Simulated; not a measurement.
CaSi2:

```
CELL_PARAMETERS angstrom
1.91913 1.10801 5.27851
-1.91913 1.10801 5.27851
0.00000 -2.21602 5.27851
ATOMIC_POSITIONS crystal
Ca 0.00000 0.00000 0.00000
Si 0.19684 0.19684 0.19684
Si 0.80316 0.80316 0.80316
```

The cell is a database's computed one.

- Program: an electronic-structure code
- Task: relaxation of cell and atoms
- Functional: PBEsol
- Dispersion: D4
- Potentials or basis: built-in PAW
- Cutoff: 420 eV (not typed: the program's choice for these potentials)
- k mesh: 8 × 8 × 8
- Occupations: fermi-dirac, width 0.05 eV
- Spin: no spin polarisation

At the start: volume 22.45 Å³/atom.

Task: Where does the relaxation end?

Result: It ends after 5 steps and the volume is 21.55 Å³/atom (-4.0 %); space group R-3m (No. 166, to 0.05 Å).

Step by step:
```csv
step,energy change (eV),largest force (eV/Å),volume (Å³)
1,0.0000,0.0787,67.35
2,-0.0211,0.1543,64.04
3,-0.0238,0.0250,64.70
4,-0.0239,0.0069,64.64
5,-0.0236,0.0068,64.64
```

Final structure:
```yaml
crystal:
  lattice:
    - [1.89710, 1.09529, 5.18499]
    - [-1.89710, 1.09529, 5.18499]
    - [0.00000, -2.19058, 5.18499]
  atoms:
    - { symbol: Ca, position: [0.00000, 0.00000, 0.00000] }
    - { symbol: Si, position: [0.19791, 0.19791, 0.19791] }
    - { symbol: Si, position: [0.80209, 0.80209, 0.80209] }
```

Caveat: the plane-wave basis is chosen anew once the cell has moved, so the energies of steps on either side of that aren't comparable; the PAW data sets come from PBE, with cores solved anew for the run's functional, which leaves a small shift of forces and pressure.

Cost: the PBEsol+D4 cell relaxation behind this (3 atoms in its input) took 7.5 s on 2 threads of Arm Neoverse V1, with a peak memory of 0.37 GiB. The command was `dft run input.yaml --threads 2 --pin off --max-ram 5632MiB --backend cpu --events-out ev --progress --plain --runs-dir out`. The host was shared, and the program was a development build.
